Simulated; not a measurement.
## SiC₂N₄: do the settings matter for the field gradients?

Cell: a computed structure from the Materials Project (it need not be an observed phase), atoms as given.

Space group Pn-3m:1 (No. 224); a = 6.6844 Å.

```
site  Wyckoff  site symmetry       x       y       z
  Si       2a           -43m  0.5000  0.5000  0.5000
   C       4c           .-3m  0.7500  0.2500  0.2500
   N       8e            .3m  0.1455  0.8545  0.1455
```

One atom of each set is listed.

Reference run. The numbers come from a DFT calculation (PBE, plane waves and PAW, scalar-relativistic, 420 eV cutoff, Γ-centred 4×4×4 k-points, Fermi–Dirac smearing 0.02 eV).

Q: The input is changed as follows: `scf.algorithm`: not typed → density_mixing; `hamiltonian.xc`: pbe → rpbe. What happens to V_zz (10²¹ V/m²) and η?

A: 

```csv
site,V_zz reference,η reference,V_zz changed,η changed
C,-2.61,0.00,-2.60,0.00
N,4.36,0.00,4.45,0.00
```

The largest change of V_zz is on N, from 4.36 to 4.45. In per cent, |V_zz| changes by -1 on C, +2 on N (all sites that start above 0.5). Sites without a gradient aren't listed. SCF iterations: 6 and 7.

Timing: of two timed runs behind this (inputs of 14 atoms), the shorter needed 7.2 s of wall time and the longer 10 s, on one thread of Arm Neoverse V2 or Intel Xeon 6975P-C (Granite Rapids). The hosts were shared with other jobs. The program was a development build.
